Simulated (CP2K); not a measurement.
CrCuO2:

```
Cu Cr O
1.0
     5.95290    0.00000    0.00000
     5.21031    2.87918    0.00000
     5.21031    1.34383    2.54633
Cu Cr O
1 1 2
Direct
  0.00000 0.00000 0.00000
  0.50000 0.50000 0.50000
  0.89208 0.89208 0.89208
  0.10792 0.10792 0.10792
```

Base run:

| Property | Result |
| --- | --- |
| Program | CP2K 2026.2 |
| Functional | PBEsol |
| Potentials or basis | GTH_POTENTIALS Cu GTH-PBE-q11, Cr GTH-PBE-q14; POTENTIAL_UZH O GTH-PBE-q6; TZVP-MOLOPT-SR-GTH, TZVP-MOLOPT-PBE-GTH basis |
| Density cutoff | 11565 eV |
| k mesh | 10 × 10 × 10 |
| Occupations | fermi-dirac, width 0.05 eV |
| Spin | collinear spin, ferromagnetic start |
| Starting moments | [0.6, 3.0, 0.0, 0.0] μB |

Its results: pressure -1.3 GPa; site moments Cu +0.07; Cr +3.16; O -0.12 μB; largest force 0.293 eV/Å.

Q: After a change of settings the same cell gave: pressure -6.4 GPa; site moments Cu +0.06; Cr +3.07; O -0.07 μB; largest force 0.339 eV/Å. Which change was it?
A. functional from PBEsol to LDA
B. functional from PBEsol to RPBE
C. functional from PBEsol to PBE

A: A.

LDA binds more tightly than PBEsol, so the same cell stands under less pressure.

Caveats: the potentials were made for another functional, which shifts forces and pressure; the basis of atomic orbitals isn't converged, which shifts pressures, moduli and gaps; only a ferromagnetic start was run, and an antiferromagnetic order may lie lower in energy.

Wall-clock times with 4 atoms in the input: LDA single point, 9 min; PBEsol single point, 9.2 min; PBE single point, 9.2 min; RPBE single point, 9.3 min. They ran on one thread of Arm Neoverse V2. Launch command: `OMP_NUM_THREADS=1 cp2k.psmp -i crcuo2_scf.inp -o crcuo2_scf.out`. Each time covers all that its run computed. The hosts were shared with other jobs.
